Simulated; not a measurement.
Wanted: the native input for a run.

| Quantity | Value |
| --- | --- |
| Task | relaxation of cell and atoms |
| Functional | PBEsol |
| Potentials or basis | all-electron LAPW, scalar-relativistic |
| Basis error allowed | 0.001 eV/atom |
| k mesh | 10 × 10 × 6 |
| Occupations | fermi-dirac, width 0.05 eV |
| Spin | no spin polarisation |
| Target pressure | 10 GPa |

Crystal: TiNb.

```xyz
2
Lattice="1.6410 -2.3180 0.0000 1.6410 2.3180 0.0000 0.0000 0.0000 4.6459" Properties=species:S:1:pos:R:3 pbc="T T T"
Nb    0.0000    0.0000    0.0000
Ti    1.6410    0.0000    2.3230
```

The cell comes from a database or a generator and needn't be the stable form of this composition.

The input as run:

input.yaml

```yaml
crystal:
  lattice:
    - [1.64100443, -2.31804545, 0.0]
    - [1.64100443, 2.31804545, 0.0]
    - [0.0, 0.0, 4.64594597]
  atoms:
    - { symbol: Nb, position: [0.0, 0.0, 0.0] }
    - { symbol: Ti, position: [0.5, 0.5, 0.5] }
kpoints:
  mp_grid: { grid: [10, 10, 6] }
scf:
  occupations: { method: fermi_dirac, width: 0.05 }
hamiltonian:
  xc: pbesol
  pseudopotentials: { kind: all_electron, lapw: { basis_error: 0.001 } }
output:
  forces: true
  stress: true
relax:
  f_tol: 0.005
  max_steps: 60
  cell: { p_target: 10 }
```

Potentials or basis: all-electron LAPW, scalar-relativistic.

Run with:

```bash
$ dft run input.yaml --threads 1 --pin off --max-ram 3072MiB --backend cpu --events-out ev --progress --plain --runs-dir out
```

It gave:

- Relaxed volume: 15.91 Å³/atom
- Relaxed cell: a = 2.745 Å, b = 2.745 Å, c = 4.501 Å, α = 90.00°, β = 90.00°, γ = 110.23°
- Space group after relaxing (to 0.05 Å): Cmmm (No. 65)
- Energy change on relaxing (the enthalpy is what falls): +15.5 meV/atom
- Ionic steps: 7
- Pressure after relaxing: 10.0 GPa

Wall time 4.8 min on 1 thread of Intel(R) Xeon(R) Processor @ 2.50GHz (Skylake/Cascade Lake) (shared host), peak memory 0.54 GiB.
